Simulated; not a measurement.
Strain and the gap of Ag2PdO2 (Immm)

Ag2PdO2 (started from an entry of an open crystallographic database), relaxed with r2SCAN+rVV10 in a PAW code. The symmetry is Immm (No. 71, orthorhombic); a = 2.991 Å, b = 4.546 Å, c = 9.824 Å in the conventional setting, 13.35 Å³ an atom. Ag has 4 O at 2.27–2.60 Å; Pd has 4 O at 2.04 Å; O has 2 Pd at 2.04 Å and 4 Ag at 2.27–2.60 Å.

The axes x, y and z are those of this cell:
```
Ag Pd O
1.0
    -1.49526    2.27277    4.91197
     1.49526   -2.27277    4.91197
     1.49526    2.27277   -4.91197
Ag Pd O
2 1 2
Direct
  0.35773 0.35773 0.00000
  0.64227 0.64227 0.00000
  0.00000 0.00000 0.00000
  0.85865 0.35865 0.50000
  0.14135 0.64135 0.50000
```

Unstrained: The r2SCAN gap is indirect, 0.302 eV (W to Γ), below the direct gap of 1.158 eV at Γ. The lowest empty level at k = (3/8, -0.378, -3/8) lies only 35 meV higher, so the place of the conduction bottom isn't settled. HSE06 gives an indirect gap of 1.161 eV, from W to Γ; the least direct gap is 2.277 eV at Γ. Meshes: r2SCAN 10×10×10, HSE06 6×6×6. Strains are changes of length per length. After each strain the atoms were relaxed again with r2SCAN+rVV10 in this cell and within any symmetry left, so distortions that break it or need a larger cell weren't tested; points keep the names that they have in the unstrained zone. Calculated for a static, non-magnetic cell.

Changes of the least gap in eV (an overlap counts as a negative gap):
```
                            strain  volume change (%)  space group  r2SCAN   HSE06
biaxial +0.46 % in x and y, z held               +0.9         Immm  -0.009  -0.009
 isotropic -1.14 % on every length               -3.4         Immm  +0.027  +0.061
 isotropic +5.12 % on every length              +16.2         Immm  -0.199  -0.207
```

Biaxial +0.46 % in x and y, z held. HSE06: the gap goes from 1.161 to 1.152 eV (-0.009 eV).

Isotropic -1.14 % on every length. HSE06: the gap goes from 1.161 to 1.222 eV (+0.061 eV). For HSE06, dE_g/d ln V = -1.8 eV over this step.

Isotropic +5.12 % on every length. HSE06: the gap goes from 1.161 to 0.954 eV (-0.207 eV). For HSE06, dE_g/d ln V = -1.4 eV over this step.

Spin-orbit coupling is left out.

Where an edge lies off the special points, it is a point of the mesh or the k point where a search put PBE's edge or least direct gap, reused for the other functionals, whose own edges may lie a little apart.

Coordinates of k points refer to the reciprocal vectors of the primitive cell of the runs.

Wall-clock times with 5 atoms in the input: r2SCAN single point (4 runs), 18 to 24 s each; HSE06 single point (4 runs), 3 to 3.6 min each. They ran on 4 threads of Arm Neoverse V1. Launch command: `dft run input.yaml --threads 4 --pin off --max-ram 4608MiB --backend cpu --events-out ev --progress --plain --runs-dir out`. The times give a sense of scale, and aren't a controlled comparison. The hosts were shared with other jobs. The program was a development build.
